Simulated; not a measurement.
Al2O3: how the plane-wave cutoff moves the results

Theory: DFT LDA, scalar-relativistic, plane waves, PAW.

```
Al O
1.0
     1.45262    0.85879    5.71103
    -1.55860    0.80210    5.74713
    -0.10208   -1.74329    5.74146
Al O
2 3
Direct
  0.78561 0.78741 0.84199
  0.32272 0.29924 0.30286
  0.97287 0.99355 0.93801
  0.41012 0.43936 0.40582
  0.17268 0.19290 0.24597
```

- Γ-centred k-mesh: 10×10×10
- occupation rule: Gaussian smearing, 0.02 eV
- spin treatment: unpolarised
- valence charge of the PAW sets: Al 3, O 6

The atoms stay fixed while the plane-wave cutoff is varied. ΔE is the energy extrapolated to zero smearing, less that of the reference run (600 eV). The cell was strained and its atoms displaced at random, so that forces don't vanish. Pressure is positive in compression and holds a correction for the finite cutoff (Pulay stress).

Times are rough; the reference took 25 s on 1 thread of Intel(R) Xeon(R) 6975P-C (Granite Rapids), with other jobs on the host, peak memory 0.9 GiB.

Q: One run gave ΔE = 311 meV/atom and P = 2.12 GPa. Which plane-wave cutoff did it use, of 200, 250, 300, 350, 420?

A: 300 eV. All runs:

```tsv
cutoff (eV)	ΔE (meV/atom)	P (GPa)	largest change of a force component (eV/Å)	gap on mesh (eV)	plane waves at Γ	wall time (s)
200	4237	15.29	1.104	3.268	287	6.9
250	1212	4.67	0.499	3.855	401	9.2
300	311	2.12	0.170	3.942	535	11
350	69.1	2.07	0.032	3.957	663	12
420	5.14	2.32	0.004	3.974	845	15
600	0.00	2.34	0.000	3.975	1461	25
```

This form isn't the usual stable structure of the compound.